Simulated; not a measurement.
BiPt: settings compared

Launch command:

```bash
dft run input.yaml --threads 1 --pin off --max-ram 2560MiB --backend cpu --events-out ev --progress --plain --runs-dir out
```

input.yaml:

```yaml
crystal:
  lattice:
    - [4.325378, 0.0, 0.0]
    - [-2.162689, 3.745888, 0.0]
    - [0.0, 0.0, 5.503204]
  atoms:
    - { symbol: Pt, position: [0.0, 0.0, 0.0] }
    - { symbol: Pt, position: [0.0, 0.0, 0.5] }
    - { symbol: Bi, position: [0.33333, 0.66667, 0.25] }
    - { symbol: Bi, position: [0.66666, 0.33333, 0.75] }
  symmetry: { tolerance: 0.0003 }
kpoints:
  mp_grid: { grid: [5, 5, 3], shift: [0, 0, 0] }
magnetization:
  spin_polarized: false
scf:
  occupations: { method: fermi_dirac }
hamiltonian:
  pseudopotentials: { kind: paw }
  xc: r2scan
basis:
  ecutwfc: 500
output:
  forces: true
  stress: true
  eigenvalues: true
```

Origin of the cell: a database entry, scaled a little.

The smearing width isn't typed, so it takes its default of 0.1 eV.

Output of this run (shortened):

```
Warning: the atoms were moved onto the symmetric positions of the space group found under crystal.symmetry.tolerance 3.0e-4 (fractional; no operation is sought that the atoms, as they stand i […]
Pseudopotentials: kind: paw
Pseudopotential: Pt, paw, valence charge 18, recommended cutoff 500 eV (meta_gga), Pt.paw
Pseudopotential: Bi, paw, valence charge 15, recommended cutoff 500 eV (meta_gga), Bi.paw
Functional definition: r2SCAN
  exchange = r2scan_x(k0 = k0, k1 = k1, a1 = a1)
  correlation = r2scan_c
Crystal: 4 atoms, lattice volume = 89.165 Å³
Basis set: ecut = 500 eV, 2247 PW (Γ), exchange–correlation on 128×128×180 points (64 copies of the dense FFT grid, shifted against one another)
Bands: 40, of which v1, the nominal top of the filled ones, is band 33 counted from 1 (32 counted from 0)
Symmetry: 24 space group operations
[… 8 lines left out …]
Initial density: superposition of atomic densities (neutral atoms: chi_scale 0, normalization atom), corrected by the library's trained network
Functional: x = r2scan, c = r2scan; τ floored in thin density (d = 2e-4 eV/Å³)
SCF iter   1: F=—  HF=-49896.798498 eV  Δρ=8.71e-3  dr2=9.61e-2  dr2_τ=3.40e-2  defer=2
SCF iter   2: F=—  HF=-49896.808513 eV  Δρ=3.64e-3  dr2=9.08e-3  dr2_τ=5.65e-3  defer=8
SCF iter   3: F=—  HF=-49896.807413 eV  Δρ=1.15e-3  dr2=1.47e-3  dr2_τ=7.63e-5  defer=8
SCF iter   4: F=—  HF=-49896.807170 eV  Δρ=2.67e-4  dr2=1.03e-4  dr2_τ=1.75e-6  defer=8
SCF iter   5: F=—  HF=-49896.807168 eV  Δρ=3.95e-5  dr2=1.22e-6  dr2_τ=1.60e-7  defer=8
SCF iter   6: F=—  HF=-49896.807159 eV  Δρ=8.48e-6  dr2=3.83e-8  dr2_τ=4.03e-9
SCF iter   7: F=-49896.807159 eV  HF=-49896.807159 eV  Δρ=1.65e-6  dr2=2.36e-9  dr2_τ=2.05e-10
SCF 1 converged in 7 iterations: F = -49896.807159 eV  dr2 = 2.36e-9
SCF converged after 7 iterations
Free energy (F): -49896.807159 eV
Harris-Foulkes:  -49896.807159 eV  (|F-HF|=1.31e-10)
Internal energy: -49896.736163 eV  (E = F + TS)
E sigma→0 (E₀):  -49896.771661 eV
Entropy (-TS):   -0.070996 eV (-17.749 meV/atom)
Fermi energy:    15.939544 eV
--- Per-component energies (eV) ---
  E_band       = -607.422406
  E_kinetic    = 1885.965805
  E_local      = -6844.869945  (includes V_loc(G=0)·N_el)
  E_nonlocal   = 1530.588792
  E_hartree    = 2470.269728
  E_xc         = -783.372133
  E_vxc        = -990.941891  (∫ρ·V_xc dr)
  E_paw        = -40341.735265  (= ΣΔE_a)
  E_vpaw       = -1194.018962  (= ΣTr[D̂ρ^β])
  E_aug_tail   = -0.000253  (compensation charges beyond the density's cutoff)
  E_vtau       = 65.316163  (kinetic-family band-sum trace: ∫τ·v_τ [+ j·A + Jᵃ·Aᵃ] dr)
  E_ewald      = -7814.870999
  E_core_change = 1.288105  (= ΣΔE_core)
  E_smearing   = -0.070996  (= −TS)
  Σ components = -49896.807159   (vs F -49896.807159, Δ=0.00e0)
--- Forces (eV/Å), atoms counted from 1 ---
  atom   1  Pt     0.000000     0.000000     0.000000
  atom   2  Pt    -0.000000     0.000000     0.000000
  atom   3  Bi     0.000000     0.000000     0.000000
  atom   4  Bi    -0.000000    -0.000000     0.000000
  max |Σ_I F_I| component: 2.78e-17 eV/Å
--- Stress (GPa, compression-positive) ---
        4.326801      -0.000000      -0.000000
       -0.000000       4.326801      -0.000000
       -0.000000      -0.000000       3.431693
  P = ⅓ Tr σ = 4.0284 GPa (40.284 kbar)
```

The same input was run again with these changes:

1. `hamiltonian.xc` r2scan → revpbe; `scf.algorithm` default → direct_min; `accuracy` default → medium
2. `scf.algorithm` default → direct_min
3. `hamiltonian.hubbard` default → { sites: [{ species: Pt, l: d, u_eff: 3.0 }], double_counting: amf }; `basis.ecutwfc` 500 → "400 eV"
4. `hamiltonian.hubbard` default → { sites: [{ species: Pt, l: d, u_eff: 40.0 }] }; `scf.max_iter` default → 60

```json
{"run": "base", "end": "converged", "SCF iterations": "7", "P (GPa)": "4.03", "max force component (eV/Å)": "0.000", "moment (μB)": "–", "ΔE(σ→0) (meV/atom)": "0"}
{"run": "1", "end": "converged", "SCF iterations": "6", "P (GPa)": "9.03", "max force component (eV/Å)": "0.000", "moment (μB)": "–", "ΔE(σ→0) (meV/atom)": "–"}
{"run": "2", "end": "converged", "SCF iterations": "7", "P (GPa)": "4.03", "max force component (eV/Å)": "0.000", "moment (μB)": "–", "ΔE(σ→0) (meV/atom)": "0.00"}
{"run": "3", "end": "converged", "SCF iterations": "8", "P (GPa)": "4.07", "max force component (eV/Å)": "0.000", "moment (μB)": "–", "ΔE(σ→0) (meV/atom)": "–"}
{"run": "4", "end": "converged", "SCF iterations": "9", "P (GPa)": "20.01", "max force component (eV/Å)": "0.000", "moment (μB)": "–", "ΔE(σ→0) (meV/atom)": "–"}
```

Energies are compared only where functional, datasets, charge and starting cell are the same.

Not properties of the system: run 4 (an enormous U).

Caveats of the base run: no moments, though an odd count or open d shells may carry them; no spin-orbit coupling, though heavy elements are present; the k mesh is coarse if the cell is a metal.

Run 1: forces of this functional can be a tenth off on datasets made under PBE.
Run 3: the cutoff lies below the datasets' advice.

The base run ran for 4.4 s on 1 thread of Intel(R) Xeon(R) Platinum 8488C (Sapphire Rapids), with other jobs on the host, peak memory 0.61 GiB, from the program's own first density.
